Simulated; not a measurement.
# Sr₃SnO: a prediction, then the measurements

The calculation used an electronic-structure code, DFT PBE, scalar-relativistic, plane waves, PAW.

Cutoff 420 eV; k points 8×8×8 on the computed 5-atom cell (Γ-centred); Gaussian smearing, width 0.10 eV; no spin polarisation.

Relaxed structure:

```
Sr Sn O
1.0
     5.17370    0.00000    0.00000
     0.00000    5.17370    0.00000
     0.00000    0.00000    5.17370
Sr Sn O
3 1 1
Cartesian
  0.0000 2.5868 2.5868
  2.5868 0.0000 2.5868
  2.5868 2.5868 0.0000
  0.0000 0.0000 0.0000
  2.5868 2.5868 2.5868
```

| Item | Value |
| --- | --- |
| Space group | Pm-3m (No. 221) |
| Volume per atom | 186.9 bohr³ |
| Formation energy from the elements' standard states (uncorrected) | -1.507 eV/atom |
| Kohn–Sham band gap | zero, with almost no states at the Fermi level |
| Density of states at the Fermi level | 0.0 states/eV per cell |
| Bader charge by site (e) | Sr (3 in the cell) 1.28, Sn (1 in the cell) -2.31, O (1 in the cell) -1.52 |

**Against measurements.**

A measured lattice constant a of Sr3SnO is 5.1394 Å (quoted in “Realization of Epitaxial Thin Films of the Topological Crystalline Insulator Sr3SnO”, 2020, arxiv:1912.13431); the calculated 5.174 Å exceeds it by 0.7 %. The calculation is for 0 K without zero-point motion.

It was relaxed from a cell as deposited in COD.

Wall time of the runs with 5 atoms in the input, where recorded: PBE cell relaxation, 18 s; PBE single point, 33 s. They ran on one thread of Intel Xeon 6975P-C (Granite Rapids). The times give a sense of scale, and aren't a controlled comparison. The hosts were shared, so the times are rough. The program was a development build.
